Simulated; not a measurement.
**WSe$_{2}$: experiment and calculation**

**Measured values to compare with.**

From “Random anion distribution in MSxSe2−x (M = Mo, W) crystals and nanosheets”, 2018, pmc:9078701, for a bulk crystal of WSe2: lattice constant a 3.282 ± 0.001 Å; lattice constant c 12.96 ± 0.01 Å.

From “Time-resolved XUV ARPES with tunable 24–33 eV laser pulses at 30 meV resolution”, 2019, pmc:6684652, for a bulk crystal of WSe2: band gap 1.3 eV (indirect).

How close the calculation comes is told below.

Computed with DFT PBE+D3(BJ), scalar-relativistic, plane waves, PAW.

Settings: cutoff 420 eV, Γ-centred mesh 12×12×2 on the computed 6-atom cell, Gaussian smearing of 0.02 eV; no spin polarisation.

Relaxed structure, symmetry kept:

```cif
data_structure
_symmetry_space_group_name_H-M 'P 1'
_symmetry_Int_Tables_number 1
_cell_length_a 3.2790
_cell_length_b 3.2790
_cell_length_c 12.7886
_cell_angle_alpha 90.000
_cell_angle_beta 90.000
_cell_angle_gamma 120.000
_cell_volume 119.08
loop_
_atom_site_label
_atom_site_type_symbol
_atom_site_fract_x
_atom_site_fract_y
_atom_site_fract_z
_atom_site_occupancy
W1 W 0.33333 0.66667 0.25000 1
W2 W 0.66667 0.33333 0.75000 1
Se1 Se 0.33333 0.66667 0.61829 1
Se2 Se 0.66667 0.33333 0.11829 1
Se3 Se 0.33333 0.66667 0.88171 1
Se4 Se 0.66667 0.33333 0.38171 1
```

```
Space group                                                                                                                                 : P6_3/mmc (No. 194)
Volume per atom                                                                                                                             : 19.85 Å³
Kohn–Sham band gap                                                                                                                          : 0.87 eV, indirect from Γ to (0.180, 0.182, 0.000)
Löwdin character of the top 1 eV of the valence band                                                                                        : W 5d 61 %, Se 4p 34 %
Löwdin character of the lowest 1 eV of the conduction band                                                                                  : W 5d 64 %, Se 4p 28 %
Electron masses at the edge by Cartesian direction of the standard setting (m_e; degenerate bands sorted by energy; no spin-orbit coupling) : x: 0.49; y: 0.45; z: 0.40
Hole masses at the edge by Cartesian direction of the standard setting (m_e; degenerate bands sorted by energy; no spin-orbit coupling)     : x: 0.70; y: 0.70; z: 1.3
Electronic dielectric constant xx, yy, zz of the standard setting (independent particles)                                                   : 16.2, 16.2, 11.4
Bader charges (e)                                                                                                                           : W (2 in the cell) 1.07, Se (4 in the cell) -0.54
```

Spin-orbit coupling is left out, which matters for the bands of heavy elements.

A measured lattice constant a of WSe2 is 3.282 Å (quoted in the paper above); the calculated 3.279 Å misses it by -0.1 %. Against the measured lattice constant c of WSe2, 12.96 Å (quoted in the paper above), the calculated 12.789 Å is off by -1.3 %. 3 values of this kind are on record (12.95 to 12.977 Å); this one was drawn at random among those near their median, those with a stated uncertainty first. The calculation is for 0 K without zero-point motion. Against the measured band gap of WSe2, 1.3 eV (indirect; the paper above), the calculated 0.87 eV is off by -0.43 eV. Kohn–Sham gaps of semilocal functionals fall short of measured ones as a rule; spin-orbit coupling, left out here, would usually lower the calculated gap of a compound with heavy elements.

Cost: 12 of the runs behind this (inputs of 6 atoms) took 7 s to 3.2 min of wall time each (median 30 s), on 1 to 4 threads of Arm Neoverse V2 or Intel Xeon 6975P-C (Granite Rapids). For example: PBE+D3(BJ) cell relaxation, 20 s on 4 threads; PBE+D3(BJ) fixed-volume relaxation (7 runs), 28 to 38 s each on one thread; PBE+D3(BJ) single point, 72 s on one thread. Launch command of the longest: `dft run input.yaml --threads 1 --pin off --max-ram 2560MiB --backend cpu --events-out ev --progress --plain --runs-dir out`. Each time covers all that its run computed. The hosts were shared, and the program was a development build.
